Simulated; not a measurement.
Method: DFT PBE, scalar-relativistic, plane waves, PAW. Settings: cutoff 420 eV, Γ-centred meshes spaced at most about 0.3 Å⁻¹, and about 0.25 Å⁻¹ or finer for metals (2π included), Gaussian smearing. Spin is collinear.

All energies are static (0 K, no zero-point motion).

Compare these two cells of MnMoN2, each relaxed at this level.

A. (parallel moments up to 0.6 μB)

```yaml
crystal:
  lattice:
    - [-1.87220, 1.87220, 3.64174]
    - [1.87220, -1.87220, 3.64174]
    - [1.87220, 1.87220, -3.64174]
  atoms:
    - { symbol: Mn, position: [0.50000, 0.50000, 0.00000] }
    - { symbol: Mo, position: [0.00000, 0.00000, 0.00000] }
    - { symbol: N, position: [0.73582, 0.73582, 0.00000] }
    - { symbol: N, position: [0.26418, 0.26418, 0.00000] }
```

B. (opposed, unequal moments (Mn +3.4, Mo -0.4 μB) on the magnetic atoms; signs in the order of the file + − 0 0)

```yaml
crystal:
  lattice:
    - [3.59281, 0.00000, 0.00000]
    - [0.00000, 3.59281, 0.00000]
    - [0.00000, 0.00000, 5.10631]
  atoms:
    - { symbol: Mn, position: [0.00000, 0.00000, 0.00000] }
    - { symbol: Mo, position: [0.50000, 0.50000, 0.00000] }
    - { symbol: N, position: [0.50000, 0.50000, 0.38504] }
    - { symbol: N, position: [0.50000, 0.50000, 0.61496] }
```

**Question.** Which is lower in energy, and by how much?

**Answer.** B is lower, by 298 meV/atom. A has space group I4/mmm (No. 139), 12.8 Å³/atom and no gap on its mesh; B has space group P4/mmm (No. 123), 16.5 Å³/atom and no gap. Counting N atoms around Mn and Mo (those within 1.25 times the shortest such distance or 1.15 times the sum of covalent radii, 1.27 where that leaves under three; the shortest distance is added where it exceeds 1.18 times the sum of covalent radii), A has Mn 2, Mo 2 and B has Mn 8 from 3.2 Å, Mo 2. B holds N–N pairs (shortest 1.17 Å); in A the shortest N–N distance is 2.66 Å. Their magnetic states differ too, which can make part of the margin. The lower one is the more open, so pressure narrows the difference. Even the lower one lies +0.56 eV/atom against the reference forms of the elements (uncorrected), so neither is stable at this level. Both come from invented guesses. The lowest form computed isn't among them: it has space group P6_3/mmc (No. 194), 9.3 Å³/atom, is reached from a Materials Project cell and lies 0.91 eV/atom below the best shown.

Another magnetic order may lie lower. Cells relaxed within their symmetry can be saddle points. Some candidate types were left out of the draw beforehand, so a known form may be missing.
